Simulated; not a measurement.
# Al2Ru (I4/mmm): equation of state

How stiff is Al2Ru in PBE, and what volume does it want? The cell is scaled to several volumes.

Everything below comes from runs of the program. Logs are shortened: lines on timing, memory, paths and dates and some standing lists are left out, and cuts for length are marked.

## 1. The crystal as given

Symmetry: I4/mmm, No. 139, tetragonal system. The conventional cell has a = 3.121 Å, b = 3.121 Å, c = 8.444 Å, α = 90.00°, β = 90.00°, γ = 90.00°. Ru (site symmetry 4/mmm) has 10 Al at 2.58 to 2.88 Å as nearest neighbours. Al (site symmetry 4mm) has 5 Ru at 2.58 to 2.88 Å and 5 Al at 2.69 Å as nearest neighbours.

The cell comes from a database or a generator and needn't be the stable form of this composition.

## 2. Single point, PBE, 12.88 Å³/atom (volume scaled by 0.94)

input.yaml reads:

```yaml
crystal:
  lattice:
    - [-1.5285673427, 1.5285673427, 4.1356221097]
    - [1.5285673427, -1.5285673427, 4.1356221097]
    - [1.5285673427, 1.5285673427, -4.1356221097]
  atoms:
    - { symbol: Ru, position: [0.0, 0.0, 0.0] }
    - { symbol: Al, position: [0.34079781, 0.34079781, 0.0] }
    - { symbol: Al, position: [0.65920219, 0.65920219, 0.0] }
hamiltonian:
  xc: pbe
  pseudopotentials: { kind: paw }
kpoints:
  mp_grid: { grid: [12, 12, 12] }
scf:
  occupations: { method: fermi_dirac, width: 0.05 }
output:
  forces: true
  stress: true
  eigenvalues: true
```

Potentials or basis: built-in PAW.

Started as:

```
$ dft run input.yaml --threads 2 --pin off --max-ram 5120MiB --backend cpu --events-out ev --progress --plain --runs-dir out
```

Standard output:

```text
Warning: RAYON_NUM_THREADS=2 ignored (pool sized by the plan → 2); use --threads N
basis.fft_grid_basis auto: the FFT boxes are laid along the combinations [[1, 0, 1], [0, 1, 1], [0, 0, 1]] of the cell's own vectors, 3.057, 3.057 and 4.667 Å long. The dense box has 24×24×32 points. Along the cell's own vectors, as sized, it would have 32×32×32, 1.78 times as many. Of the 16 symmetry operations that the crystal satisfies within crystal.symmetry.tolerance (time reversal apart; of a slab, those that keep its plane) the dense box along the cell's own vectors carries 16, and the one as laid loses 12 of those. basis.fft_grid_basis: typed keeps the cell's own vectors: state it where this run's energies or levels are differenced outside the engine with another run's, or held beside a run that keeps those vectors.
Engine: dft, x86_64-unknown-linux-gnu
Pseudopotentials: kind: paw
Pseudopotential: Ru, paw, valence charge 16, recommended cutoff 420 eV (normal), Ru.paw
Pseudopotential: Al, paw, valence charge 3, recommended cutoff 420 eV (normal), Al.paw
Functional definition: PBE
  parameter kappa = 0.804
  parameter beta = 0.06672455060314922
  exchange = pbe_x(kappa = kappa, mu = beta*pi^2/3)
  correlation = pbe_c(beta = beta)
Crystal: 3 atoms, lattice volume = 38.652 Å³
Basis set: ecut = 420 eV, 745 PW (Γ), FFT grids on a1+a3, a2+a3, a3, exchange–correlation on 48×48×64 points (8 copies of the dense FFT grid, shifted against one another)
Bands: 15, of which v1, the nominal top of the filled ones, is band 11 counted from 1 (10 counted from 0)
Symmetry: 16 space group operations
Space group: I4/mmm (ITA 139), of the structure as read, at distance tolerance 3.4e-5 Å
k-points: 163 of 1728
Non-local potential: Ru, projectors of the file, l = 0: 3, l = 1: 2, l = 2: 2, l = 3: 1
Non-local potential: Al, projectors of the file, l = 0: 2, l = 1: 2, l = 2: 1
PAW form: soft (Blöchl's): semilocal exchange-correlation on the pseudo side does not see the compensation charge
PAW one-centre angular grid: Ru, 590 points (default); XC on 64 Gauss nodes
PAW one-centre angular grid: Al, 110 points (default); XC on 64 Gauss nodes
Initial density: superposition of atomic densities (neutral atoms: chi_scale 0, normalization atom), corrected by the library's trained network
Initial wavefunctions: pseudopotential atomic-orbital guess
Functional: x = pbe(κ = 0.804, μ = 0.2195149727645171), c = pbe(β = 0.06672455060314922)
SCF iter   1: F=—  HF=-6955.514225 eV  |F-HF|=—  |Δ(HF+E_count)|=         —  Δρ=6.28e-3  dr2=1.74e-2  ethr=1.77e-3  ⟨swp⟩=5.4  Hψ=13480  notcnv=0
preconditioner: auto → none  [insulator: Δε(μ)=0.151 eV  Ē_g=7.731 eV  σ=0.050 eV  W_gap=0.55  n_scr=10 (ndim 8)  ℏωp=22.3 eV  f_vac=0.000  D(μ)=0.12/eV (n_scr^D=0)  ε∞_Penn≈9.4]
SCF iter   2: F=—  HF=-6955.510436 eV  |F-HF|=—  |Δ(HF+E_count)|=   3.79e-3  Δρ=2.16e-3  dr2=1.32e-3  ethr=7.92e-5  ⟨swp⟩=1.4  Hψ=3878  notcnv=0
SCF iter   3: F=—  HF=-6955.510183 eV  |F-HF|=—  |Δ(HF+E_count)|=   2.52e-4  Δρ=4.64e-4  dr2=4.28e-5  ethr=6.00e-6  ⟨swp⟩=2.4  Hψ=3611  notcnv=0
SCF iter   4: F=—  HF=-6955.510191 eV  |F-HF|=—  |Δ(HF+E_count)|=   7.91e-6  Δρ=5.63e-5  dr2=7.65e-7  ethr=1.95e-7  ⟨swp⟩=1.4  Hψ=2718  notcnv=0
iter 5 did not close the SCF: its close was put off for the readings that it lacked (scf_convergence_deferred on its scf_iter line)
SCF iter   5: F=-6955.510191 eV  HF=-6955.510191 eV  |F-HF|=1.55e-8  |Δ(HF+E_count)|=   4.53e-8  Δρ=1.32e-5  dr2=4.07e-8  ethr=3.48e-9  ⟨swp⟩=2.0  Hψ=4153  notcnv=0
SCF iter   6: F=-6955.510191 eV  HF=-6955.510191 eV  |F-HF|=4.69e-10  |Δ(HF+E_count)|=  7.77e-10  Δρ=3.21e-6  dr2=1.46e-9  ethr=1.85e-10  ⟨swp⟩=2.0  Hψ=8382  notcnv=0
SCF 1 converged in 6 iterations: F = -6955.510191 eV  dr2 = 1.46e-9
SCF converged after 6 iterations
Free energy (F): -6955.510191 eV
Harris-Foulkes:  -6955.510191 eV  (|F-HF|=4.69e-10)
Internal energy: -6955.508520 eV  (E = F + TS)
E sigma→0 (E₀):  -6955.509356 eV
Entropy (-TS):   -0.001671 eV (-0.557 meV/atom)
Fermi energy:    15.209993 eV
--- Per-component energies (eV) ---
  E_band       = -123.682998
  E_kinetic    = 571.387240
  E_local      = -2089.237570  (includes V_loc(G=0)·N_el)
  E_nonlocal   = 364.761138
  E_hartree    = 781.660480
  E_xc         = -274.806620
  E_vxc        = -303.431035  (∫ρ·V_xc dr)
  E_paw        = -4396.849396  (= ΣΔE_a)
  E_vpaw       = -230.484322  (= ΣTr[D̂ρ^β])
  E_aug_tail   = -0.000178  (compensation charges beyond the density's cutoff)
  E_ewald      = -1912.423613
  E_smearing   = -0.001671  (= −TS)
  E_closure    = 0.000000  (closes the sum)
  Σ components = -6955.510191   (vs F -6955.510191, Δ=0.00e0)
--- Forces (eV/Å), atoms counted from 1 ---
  atom   1  Ru     0.00000000     0.00000000     0.00000000
  atom   2  Al     0.00000000    -0.00000000    -0.27611104
  atom   3  Al     0.00000000    -0.00000000     0.27611104
  max |Σ_I F_I| component: 5.55e-17 eV/Å
--- Stress (GPa, compression-positive) ---
       17.430258      -0.000000       0.000000
       -0.000000      17.430258       0.000000
        0.000000       0.000000      17.044033
  P = ⅓ Tr σ = 17.3015 GPa (173.015 kbar)
--- Band table (eV; the first three rows and the last of 163) ---
  k-point 0: bands = ["-57.4536", "-27.4807", "-27.4807", "-27.4189", "3.8664", "9.4186", "11.0585", "13.0674", "13.0674", "13.2182", "14.1790", "17.8374", "19.7486", "21.5928", "21.5928"]
  k-point 1: bands = ["-57.4520", "-27.4916", "-27.4907", "-27.4166", "4.1055", "9.6275", "11.1722", "12.2869", "12.7404", "13.8587", "14.1606", "17.7845", "19.1958", "20.6040", "21.2666"]
  k-point 2: bands = ["-57.4477", "-27.5204", "-27.5180", "-27.4104", "4.8024", "10.1803", "11.5170", "11.6874", "11.9698", "13.0443", "15.0887", "17.7198", "18.5238", "19.4211", "20.5402"]
  k-point 162: bands = ["-57.4535", "-27.4808", "-27.4808", "-27.4222", "5.7873", "6.4456", "10.8809", "12.3557", "13.5281", "13.5281", "14.2076", "18.5324", "18.5324", "21.5607", "21.9721"]
```

It took 4.2 s on 2 threads of Intel Xeon at 2.70GHz, shared host; peak memory 0.4 GiB.

What came out:

| Quantity | Value |
| --- | --- |
| Free energy | -6955.5102 eV |
| Pressure | 17.3 GPa |
| Largest force | 0.276 eV/Å |
| Band gap on the k mesh | none (metal or under the smearing width) |

## 3. Single point, PBE, 13.16 Å³/atom (volume scaled by 0.96)

input.yaml: that of step 2 with these lines changed.

```diff
@@ -2,5 +2,5 @@
   lattice:
-    - [-1.5285673427, 1.5285673427, 4.1356221097]
-    - [1.5285673427, -1.5285673427, 4.1356221097]
-    - [1.5285673427, 1.5285673427, -4.1356221097]
+    - [-1.5393322561, 1.5393322561, 4.1647471686]
+    - [1.5393322561, -1.5393322561, 4.1647471686]
+    - [1.5393322561, 1.5393322561, -4.1647471686]
   atoms:
```

Potentials or basis: built-in PAW.

Started as:

```
$ dft run input.yaml --threads 2 --pin off --max-ram 5120MiB --backend cpu --events-out ev --progress --plain --runs-dir out
```

It took 3.5 s on 2 threads of Intel Xeon at 2.70GHz, shared host; peak memory 0.4 GiB.

It converged, with:

| Item | Value |
| --- | --- |
| Free energy | -6955.5862 eV |
| Pressure | 12.4 GPa |
| Largest force | 0.196 eV/Å |
| Band gap on the k mesh | none (metal or under the smearing width) |

## 4. Single point, PBE, 13.43 Å³/atom (volume scaled by 0.98)

input.yaml: that of step 3 with these lines changed.

```diff
@@ -2,5 +2,5 @@
   lattice:
-    - [-1.5393322561, 1.5393322561, 4.1647471686]
-    - [1.5393322561, -1.5393322561, 4.1647471686]
-    - [1.5393322561, 1.5393322561, -4.1647471686]
+    - [-1.5499486761, 1.5499486761, 4.1934704705]
+    - [1.5499486761, -1.5499486761, 4.1934704705]
+    - [1.5499486761, 1.5499486761, -4.1934704705]
   atoms:
```

Started as:

```
$ dft run input.yaml --threads 2 --pin off --max-ram 5120MiB --backend cpu --events-out ev --progress --plain --runs-dir out
```

Wall time 3.5 s (2 threads of Intel Xeon at 2.70GHz, shared host); peak memory 0.4 GiB.

Results (log left out):

```yaml
Free_energy: -6955.6382 eV
Pressure: 8.0 GPa
Largest_force: 0.122 eV/Å
Band_gap_on_the_k_mesh: none (metal or under the smearing width)
```

## 5. Single point, PBE, 13.71 Å³/atom

input.yaml: that of step 4 with these lines changed.

```diff
@@ -2,5 +2,5 @@
   lattice:
-    - [-1.5499486761, 1.5499486761, 4.1934704705]
-    - [1.5499486761, -1.5499486761, 4.1934704705]
-    - [1.5499486761, 1.5499486761, -4.1934704705]
+    - [-1.56042162, 1.56042162, 4.22180559]
+    - [1.56042162, -1.56042162, 4.22180559]
+    - [1.56042162, 1.56042162, -4.22180559]
   atoms:
```

Started as:

```
$ dft run input.yaml --threads 2 --pin off --max-ram 5120MiB --backend cpu --events-out ev --progress --plain --runs-dir out
```

Wall time 3 s (2 threads of Intel Xeon at 2.70GHz, shared host); peak memory 0.4 GiB.

Results (log left out):

* Free energy: -6955.6688 eV
* Pressure: 4.0 GPa
* Largest force: 0.053 eV/Å
* Band gap on the k mesh: none (metal or under the smearing width)

## 6. Single point, PBE, 13.98 Å³/atom (volume scaled by 1.02)

input.yaml: that of step 5 with these lines changed.

```diff
@@ -2,5 +2,5 @@
   lattice:
-    - [-1.56042162, 1.56042162, 4.22180559]
-    - [1.56042162, -1.56042162, 4.22180559]
-    - [1.56042162, 1.56042162, -4.22180559]
+    - [-1.5707558392, 1.5707558392, 4.2497653822]
+    - [1.5707558392, -1.5707558392, 4.2497653822]
+    - [1.5707558392, 1.5707558392, -4.2497653822]
   atoms:
```

Potentials or basis: built-in PAW.

Started as:

```
$ dft run input.yaml --threads 2 --pin off --max-ram 5120MiB --backend cpu --events-out ev --progress --plain --runs-dir out
```

Standard output:

```text
Warning: RAYON_NUM_THREADS=2 ignored (pool sized by the plan → 2); use --threads N
basis.fft_grid_basis auto: the FFT boxes are laid along the combinations [[1, 0, 1], [0, 1, 1], [0, 0, 1]] of the cell's own vectors, 3.142, 3.142 and 4.795 Å long. The dense box has 24×24×36 points. Along the cell's own vectors, as sized, it would have 36×36×36, 2.25 times as many. Of the 16 symmetry operations that the crystal satisfies within crystal.symmetry.tolerance (time reversal apart; of a slab, those that keep its plane) the dense box along the cell's own vectors carries 16, and the one as laid loses 12 of those. basis.fft_grid_basis: typed keeps the cell's own vectors: state it where this run's energies or levels are differenced outside the engine with another run's, or held beside a run that keeps those vectors.
Engine: dft, x86_64-unknown-linux-gnu
Pseudopotentials: kind: paw
Pseudopotential: Ru, paw, valence charge 16, recommended cutoff 420 eV (normal), Ru.paw
Pseudopotential: Al, paw, valence charge 3, recommended cutoff 420 eV (normal), Al.paw
Functional definition: PBE
  parameter kappa = 0.804
  parameter beta = 0.06672455060314922
  exchange = pbe_x(kappa = kappa, mu = beta*pi^2/3)
  correlation = pbe_c(beta = beta)
Crystal: 3 atoms, lattice volume = 41.941 Å³
Basis set: ecut = 420 eV, 795 PW (Γ), FFT grids on a1+a3, a2+a3, a3, exchange–correlation on 48×48×72 points (8 copies of the dense FFT grid, shifted against one another)
Bands: 15, of which v1, the nominal top of the filled ones, is band 11 counted from 1 (10 counted from 0)
Symmetry: 16 space group operations
Space group: I4/mmm (ITA 139), of the structure as read, at distance tolerance 3.5e-5 Å
k-points: 163 of 1728
Non-local potential: Ru, projectors of the file, l = 0: 3, l = 1: 2, l = 2: 2, l = 3: 1
Non-local potential: Al, projectors of the file, l = 0: 2, l = 1: 2, l = 2: 1
PAW form: soft (Blöchl's): semilocal exchange-correlation on the pseudo side does not see the compensation charge
PAW one-centre angular grid: Ru, 590 points (default); XC on 64 Gauss nodes
PAW one-centre angular grid: Al, 110 points (default); XC on 64 Gauss nodes
[... 17 lines left out ...]
E sigma→0 (E₀):  -6955.678835 eV
Entropy (-TS):   -0.002161 eV (-0.720 meV/atom)
Fermi energy:    13.771074 eV
--- Per-component energies (eV) ---
  E_band       = -150.211412
  E_kinetic    = 565.383080
  E_local      = -2161.144348  (includes V_loc(G=0)·N_el)
  E_nonlocal   = 363.845070
  E_hartree    = 805.935298
  E_xc         = -272.409870
  E_vxc        = -300.277149  (∫ρ·V_xc dr)
  E_paw        = -4396.228453  (= ΣΔE_a)
  E_vpaw       = -229.890708  (= ΣTr[D̂ρ^β])
  E_aug_tail   = -0.000176  (compensation charges beyond the density's cutoff)
  E_ewald      = -1861.058357
  E_smearing   = -0.002161  (= −TS)
  E_closure    = -0.000000  (closes the sum)
  Σ components = -6955.679916   (vs F -6955.679916, Δ=0.00e0)
--- Forces (eV/Å), atoms counted from 1 ---
  atom   1  Ru     0.00000000     0.00000000     0.00000000
  atom   2  Al     0.00000000     0.00000000     0.01035416
  atom   3  Al    -0.00000000    -0.00000000    -0.01035416
  max |Σ_I F_I| component: 8.14e-31 eV/Å
--- Stress (GPa, compression-positive) ---
        0.753786       0.000000       0.000000
        0.000000       0.753786      -0.000000
        0.000000       0.000000      -0.260319
  P = ⅓ Tr σ = 0.4158 GPa (4.158 kbar)
--- Band table (eV; the first three rows and the last of 163) ---
  k-point 0: bands = ["-58.7936", "-28.8132", "-28.8132", "-28.7355", "3.0017", "8.4766", "10.0869", "11.8019", "11.8294", "11.8294", "12.8288", "16.1085", "18.4574", "19.8260", "19.8260"]
  k-point 1: bands = ["-58.7925", "-28.8210", "-28.8205", "-28.7339", "3.2261", "8.6702", "10.1836", "11.0345", "11.5422", "12.5461", "12.7655", "16.0698", "17.7198", "18.6854", "19.4608"]
  k-point 2: bands = ["-58.7896", "-28.8419", "-28.8403", "-28.7295", "3.8817", "9.1808", "10.4788", "10.4968", "10.8500", "11.8198", "13.6653", "16.0334", "16.9596", "17.4661", "18.7407"]
  k-point 162: bands = ["-58.7936", "-28.8133", "-28.8133", "-28.7377", "4.7909", "5.4740", "9.9308", "11.2419", "12.2537", "12.2537", "12.8531", "16.8848", "16.8848", "20.0260", "20.1483"]
```

It took 3.7 s on 2 threads of Intel Xeon at 2.70GHz, shared host; peak memory 0.4 GiB.

What came out:

```
Free energy            : -6955.6799 eV
Pressure               : 0.4 GPa
Largest force          : 0.010 eV/Å
Band gap on the k mesh : none (metal or under the smearing width)
```

## 7. Single point, PBE, 14.25 Å³/atom (volume scaled by 1.04)

input.yaml: that of step 6 with these lines changed.

```diff
@@ -2,5 +2,5 @@
   lattice:
-    - [-1.5707558392, 1.5707558392, 4.2497653822]
-    - [1.5707558392, -1.5707558392, 4.2497653822]
-    - [1.5707558392, 1.5707558392, -4.2497653822]
+    - [-1.5809558382, 1.5809558382, 4.2773620346]
+    - [1.5809558382, -1.5809558382, 4.2773620346]
+    - [1.5809558382, 1.5809558382, -4.2773620346]
   atoms:
```

Started as:

```
$ dft run input.yaml --threads 2 --pin off --max-ram 5120MiB --backend cpu --events-out ev --progress --plain --runs-dir out
```

Run time: 2.9 s. Hardware: 2 threads of Intel Xeon at 2.70GHz, shared host; peak memory 0.41 GiB.

The run converged. Its results:

| Item | Value |
| --- | --- |
| Free energy | -6955.6736 eV |
| Pressure | -2.8 GPa |
| Largest force | 0.069 eV/Å |
| Band gap on the k mesh | none (metal or under the smearing width) |

## 8. Single point, PBE, 14.53 Å³/atom (volume scaled by 1.06)

input.yaml: that of step 7 with these lines changed.

```diff
@@ -2,5 +2,5 @@
   lattice:
-    - [-1.5809558382, 1.5809558382, 4.2773620346]
-    - [1.5809558382, -1.5809558382, 4.2773620346]
-    - [1.5809558382, 1.5809558382, -4.2773620346]
+    - [-1.5910258921, 1.5910258921, 4.3046071133]
+    - [1.5910258921, -1.5910258921, 4.3046071133]
+    - [1.5910258921, 1.5910258921, -4.3046071133]
   atoms:
@@ -20 +20,5 @@
   eigenvalues: true
+  write_density: true
+  write_potential: true
+  elf: true
+  volumetric_format: npy
```

Started as:

```
$ dft run input.yaml --threads 2 --pin off --max-ram 5120MiB --backend cpu --events-out ev --progress --plain --runs-dir out
```

It took 4.2 s on 2 threads of Intel Xeon at 2.70GHz, shared host; peak memory 0.43 GiB.

Results (log left out):

```yaml
Free_energy: -6955.6517 eV
Pressure: -5.7 GPa
Largest_force: 0.123 eV/Å
Band_gap_on_the_k_mesh: none (metal or under the smearing width)
```

## 9. Equation of state, PBE

Potentials or basis: built-in PAW.

This step only gathers the single runs of the series.

Results:

| Item | Value |
| --- | --- |
| Equilibrium volume | 14.01 Å³/atom |
| Bulk modulus at fixed shape and positions | 171 GPa |
| Pressure derivative of the bulk modulus | 4.4 |

Energy against volume, from the lowest point:
| volume (Å³/atom) | energy (meV/atom) |
| --- | --- |
| 12.884 | 56.57 |
| 13.158 | 31.25 |
| 13.432 | 13.90 |
| 13.706 | 3.72 |
| 13.980 | 0.00 |
| 14.255 | 2.09 |
| 14.529 | 9.42 |

Caveat: the cell was scaled at fixed shape and fractional positions, which overstates the stiffness of a crystal with free parameters, most of all of layers and chains.
